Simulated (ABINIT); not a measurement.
The system is NbRh.

```xyz
2
Lattice="2.8420 0.0000 0.0000 0.0000 2.8420 0.0000 0.0000 0.0000 3.8090" Properties=species:S:1:pos:R:3 pbc="T T T"
Rh    1.4210    1.4210    1.9045
Nb    0.0000    0.0000    0.0000
```

Base run:

| Item | Value |
| --- | --- |
| Program | ABINIT 10.8.3 (patched build) |
| Functional | BLYP |
| Potentials or basis | JTH PAW PBE v2.0 |
| Cutoff | 517 eV |
| k mesh | 9 × 9 × 7 |
| Occupations | fermi-dirac, width 0.05 eV |
| Spin | no spin polarisation |

Its results: band gap on the k mesh none (metal or under the smearing width); pressure 17.1 GPa.

Task: After a change of settings the same cell gave: band gap on the k mesh none (metal or under the smearing width); pressure -2.3 GPa. Which change was it?
A. functional from BLYP to r2SCAN
B. functional from BLYP to AM05
C. functional from BLYP to PBEsol
D. functional from BLYP to PW91

Result: B.

AM05 binds more tightly than BLYP, so the same cell stands under less pressure.

Caveats: the PAW data sets were made with another functional, which shifts forces and pressure a little.

Cost: 11 timed runs behind this (inputs of 2 atoms) took 35 s to 2 min of wall time each (median 38 s), on one thread of Arm Neoverse V1. For example: PBE single point, 36 s; r2SCAN single point, 2 min. Launch command: `abinit run.abi > log 2>&1`. The times give a sense of scale, and aren't a controlled comparison. The hosts were shared with other jobs.
